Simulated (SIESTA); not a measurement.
In:

```
CELL_PARAMETERS angstrom
-1.88253 1.88253 1.88253
1.88253 -1.88253 1.88253
1.88253 1.88253 -1.88253
ATOMIC_POSITIONS crystal
In 0.00000 0.00000 0.00000
```

This isn't the form of In at room conditions, which is tetragonal.

| Item | Value |
| --- | --- |
| Program | SIESTA 5.4.2 |
| Task | relaxation of cell and atoms |
| Functional | BLYP |
| Potentials or basis | PseudoDojo 0.4 standard (PBE files) |
| Basis | DZP (energy shift 0.003 Ry; two zetas on semicore shells) |
| Grid cutoff | 500 Ry |
| Energy shift | 0.003 Ry |
| k mesh | 7 × 7 × 7 |
| Occupations | fermi-dirac, width 0.05 eV |
| Spin | no spin polarisation |

At the start: pressure 5.7 GPa; volume 26.69 Å³/atom.

Question: Where does the relaxation end?

Answer: Over 4 steps the energy falls by 87.3 meV/atom and the volume is 31.94 Å³/atom (+19.7 %); space group Im-3m (No. 229, to 0.05 Å).

Step by step:
| step | energy change (eV) | largest force (eV/Å) | pressure (GPa) | volume (Å³) |
| --- | --- | --- | --- | --- |
| 1 | 0.0000 | 0.0000 | 5.72 | 26.69 |
| 2 | -0.0351 | 0.0000 | 4.16 | 27.80 |
| 3 | -0.0871 | 0.0000 | 0.30 | 31.59 |
| 4 | -0.0873 | 0.0000 | -0.03 | 31.94 |

Final structure:
```
In
1.0
    -1.99880    1.99882    1.99882
     1.99882   -1.99880    1.99882
     1.99882    1.99882   -1.99880
In
1
Direct
  0.00000 0.00000 0.00000
```

Caveat: the volume moved by over 15 %; the potentials were made for another functional, which shifts forces and pressure; the basis of atomic orbitals isn't converged, which shifts pressures, moduli and gaps.

Timing: the BLYP cell relaxation behind this took 2.7 min on one thread of Intel Xeon Platinum 8175M (Skylake/Cascade Lake). The host was shared with other jobs.
